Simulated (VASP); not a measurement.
WS2, 3 atoms in the cell. The cell holds a slab with vacuum, 3 atoms: a = 3.180 Å, b = 3.180 Å, c = 21.125 Å, α = 90.00°, β = 90.00°, γ = 120.00°. 

| Quantity | Value |
| --- | --- |
| Program | VASP 6.6.1 |
| Task | relaxation of cell and atoms |
| Functional | PBEsol |
| Potentials or basis | VASP PAW PBE potentials, release 64 (S, W_sv) |
| Cutoff | 600 eV |
| k mesh | 12 × 12 × 1 |
| Occupations | gaussian, width 0.03 eV |
| Spin | no spin polarisation |
| Further INCAR settings | ALGO = Normal; EDIFF = 1e-06; IBRION = 2; EDIFFG = -0.01; NSW = 90; ISIF = 3 |

Potentials or basis: VASP PAW PBE potentials, release 64 (S, W_sv).

Launch:

```console
$ cat potpaw_PBE.64/S/POTCAR potpaw_PBE.64/W_sv/POTCAR > POTCAR
$ mpirun -np 2 vasp_std > vasp.out
```

Hardware: 2 MPI ranks on Intel(R) Xeon(R) 6975P-C (Granite Rapids), on a shared host.

**Question.** Estimate the wall time of this run.

**Answer.** Wall time 2.1 min on 2 MPI ranks on Intel(R) Xeon(R) 6975P-C (Granite Rapids) (shared host), peak memory 0.41 GiB a rank. Counts: scf iterations 63, k points 19, ion steps 5.
